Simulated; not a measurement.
**Sensitivity of the gradients in Li₅BO₄ to the input**

Cell: a computed structure from the Materials Project (it need not be an observed phase).

Space group Pmmn:1 (No. 59); a = 5.9749, b = 6.0905, c = 4.5748 Å.

```
site  Wyckoff  site symmetry       x       y       z
 Li1       8g              1  0.7601  0.8020  0.2581
 Li3       2b            mm2  0.5000  0.0000  0.8222
   B       2a            mm2  0.0000  0.0000  0.7793
 O13       4e            m..  0.0000  0.7917  0.9668
 O14       4f            .m.  0.7873  0.0000  0.5952
```

One atom of each set is listed.

Reference run. The numbers come from a DFT calculation (PBE, plane waves and PAW, scalar-relativistic, 420 eV cutoff, Γ-centred 4×4×5 k-points, Fermi–Dirac smearing 0.02 eV).

(1) The input is changed as follows: `basis.ecutwfc`: not typed → 25.7 Ry. What happens to V_zz (10²¹ V/m²) and η?

Answers

(1) 

| site | V_zz reference | η reference | V_zz changed | η changed |
| --- | --- | --- | --- | --- |
| Li1 | 0.24 | 0.48 | 0.25 | 0.48 |
| Li3 | -0.12 | 0.19 | -0.13 | 0.16 |
| B | -0.11 | 0.03 | -0.11 | 0.09 |
| O13 | 7.05 | 0.20 | 6.94 | 0.20 |
| O14 | 6.72 | 0.04 | 6.59 | 0.04 |

The largest change of V_zz is on O14, from 6.72 to 6.59. In per cent, |V_zz| changes by -2 on O (all sites that start above 0.5). SCF iterations: 7 and 7. New warnings: cutoff below recommended. In the changed run the cutoff of 350 eV lies below the one recommended for these PAW files, yet the gradients stay close to the reference.

On the reference run: With these PAW files V_zz is typically within 2 to 3 % of all-electron values, but misses above 10 % occur on Li.

Of two timed runs behind this (inputs of 20 atoms), the shorter needed 22 s of wall time and the longer 30 s, on one thread of Arm Neoverse V1. Launch command: `dft run input.yaml --threads 1 --pin off --max-ram 2560MiB --backend cpu --events-out ev --progress --plain --runs-dir out`. The hosts were shared, and the program was a development build.
